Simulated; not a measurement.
Computed with DFT PBE, scalar-relativistic, plane waves, PAW. All cells share a 420 eV cutoff and Γ-centred k meshes spaced at most about 0.3 Å⁻¹ (about 0.25 or finer for metals, 2π included). No spin polarisation.

Each guess is relaxed in cell and atoms at zero pressure, on a coarse mesh first where it starts far from rest and then on a converged one. The steps can't lower the symmetry of the start, but it can rise. Energies are static (0 K, no zero-point motion).

This guess for GePt isn't its lowest structure:

```
Ge Pt
1.0
     1.76002   -2.88559    0.00000
     1.76002    2.88559    0.00000
     0.00000    0.00000    4.25696
Ge Pt
1 1
Direct
  0.50000 0.50000 0.00000
  0.50000 0.50000 0.50000
```

Question: What does it relax into?

Answer: Cmmm at 21.6 Å³/atom → P6/mmm at 17.3 Å³/atom. Conventional cell: a = 2.806 Å, c = 5.089 Å. Ge has 2 Pt at 2.54 Å and 6 Ge at 2.81 Å; around Pt lie 2 Ge at 2.54 Å and 6 Pt at 2.81 Å.

```xyz
2
Lattice="2.8059 0.0000 0.0000 -1.4029 2.4300 0.0000 0.0000 0.0000 5.0890" Properties=species:S:1:pos:R:3 pbc="T T T"
Ge    0.0000    0.0000    0.0000
Pt    0.0000    0.0000    2.5445
```

Question: Compare it with the lowest GePt structure at this level.

Answer: It lies 0.45 eV/atom above the lowest of the 9 forms computed, a structure that the Crystallography Open Database (COD) lists, of the MnP type. Space group Pnma (No. 62), orthorhombic, a = 5.827 Å, b = 3.745 Å, c = 6.191 Å. Ge is surrounded by 6 Pt at 2.51–2.70 Å and 2 Ge at 3.07 Å; Pt is surrounded by 6 Ge at 2.51–2.70 Å and 4 Pt at 3.00–3.04 Å. That form has 16.9 Å³/atom and no gap on its mesh, nor has the guess's end. Counting Ge atoms around Pt (those within 1.25 times the shortest such distance or 1.15 times the sum of covalent radii), the guess's end has Pt 2 and the lowest form has Pt 6.

Spin–orbit coupling, which can matter for Pt, is left out. Some candidate types were left out of the draw beforehand, so a known form may be missing.
